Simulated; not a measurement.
Here is a calculation.

The input input.yaml:

```yaml
crystal:
  lattice:
    - [4.1444, 0.0, 0.0]
    - [0.0, 4.1444, 0.0]
    - [0.0, 0.0, 4.1444]
  atoms:
    - { symbol: Yb, position: [0.0, 0.0, 0.0] }
    - { symbol: B, position: [0.5, 0.5, 0.793] }
    - { symbol: B, position: [0.5, 0.5, 0.207] }
    - { symbol: B, position: [0.5, 0.793, 0.5] }
    - { symbol: B, position: [0.793, 0.5, 0.5] }
    - { symbol: B, position: [0.5, 0.207, 0.5] }
    - { symbol: B, position: [0.207, 0.5, 0.5] }
hamiltonian:
  xc: pbesol
  pseudopotentials: { kind: paw }
kpoints:
  mp_grid: { grid: [7, 7, 7] }
scf:
  occupations: { method: fermi_dirac, width: 0.05 }
output:
  forces: true
  stress: true
  eigenvalues: true
```

Potentials or basis: built-in PAW.

Launch:

```console
$ dft run input.yaml --threads 4 --pin off --max-ram 11264MiB --backend cpu --events-out ev --progress --plain --runs-dir out
```

Task: Predict the pressure.

Result: -2.9 GPa.

Task: Predict the largest force.

Result: 1.617 eV/Å.

Forces in eV/Å, atoms in the order of the input:
```
Yb   0.000  0.000  0.000
B    0.000  0.000  1.617
B    0.000  0.000 -1.617
B    0.000  1.617  0.000
B    1.617  0.000  0.000
B    0.000 -1.617  0.000
B   -1.617  0.000  0.000
```

Caveat: without U or exact exchange the f levels are misplaced, which can shift volumes; the PAW data sets come from PBE, with cores solved anew for the run's functional, which leaves a small shift of forces and pressure; forces of over 1 eV/Å show positions far from the minimum, so gaps and moduli don't describe the material at rest. Spin-orbit coupling is left out, which matters for the levels of Yb.

The gap isn't set beside the measured one, since this odd mesh misses points on the zone boundary.

Timing: the PBEsol single point behind this (7 atoms in its input) took 0.83 s of wall time on 4 threads of Intel Xeon Platinum 8488C (Sapphire Rapids), with a peak memory of 0.45 GiB. The host was shared with other jobs. The program was a development build.
